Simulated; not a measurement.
**CaSn3: frozen-core PAW against all-electron methods**

```xyz
4
Lattice="4.7320 0.0000 0.0000 0.0000 4.7320 0.0000 0.0000 0.0000 4.7320" Properties=species:S:1:pos:R:3 pbc="T T T"
Ca    0.0000    0.0000    0.0000
Sn    0.0000    2.3660    2.3660
Sn    2.3660    0.0000    2.3660
Sn    2.3660    2.3660    0.0000
```

Atom numbers follow the list: Ca1, Sn2, Sn3, Sn4.

The cell is COD entry 5910066, as deposited and not checked against the literature; nothing was relaxed. It is an old determination, and later ones may differ.

No spin–orbit coupling, which matters for the heavy atoms here.

Methods: DFT, PBE, PAW with the program's default frozen-core files, scalar-relativistic; DFT, PBE, all-electron PAW with datasets made for the crystal, scalar-relativistic; DFT, PBE, all-electron LAPW, scalar-relativistic.

For PAW: a Γ-centred 9×9×9 k mesh, Fermi–Dirac smearing of 0.08 eV, cutoff 420 eV, no spin polarisation. The crystal-made all-electron datasets (AE datasets) take a cutoff of 240 eV at this cell. LAPW targets a basis error of 1 meV/atom. The runs share mesh, smearing and spin set-up. Plane-wave (PAW) pressures include the program's estimate of the Pulay term.

Stress and pressure are positive in compression.

Spin–orbit coupling is left out, which moves gradients at and beside heavy atoms by some per cent and at worst by a factor of two.

In a metal, gradients converge slowly with the k mesh: the values move by tens of per cent from one mesh to another, at times in sign, so only the comparison on one mesh counts.

Levels count from the Fermi level.

```csv
quantity,PAW,AE datasets,LAPW
pressure (GPa),1.31,1.31,1.31
highest filled level at M (eV),-0.593,-0.592,-0.592
lowest empty level at M (eV),0.121,0.123,0.122
highest filled level at X (eV),-0.130,-0.130,-0.130
lowest empty level at X (eV),0.359,0.359,0.359
field gradient Vzz at Sn2 (10²¹ V/m²),12.11,12.11,–
```

PAW's pressure differs from the LAPW value by about 0.01 GPa or less.

Run times: 3 timed runs behind this (inputs of 4 atoms) took 19 to 51 s of wall time each, on one thread (processor not recorded). The program was a development build.
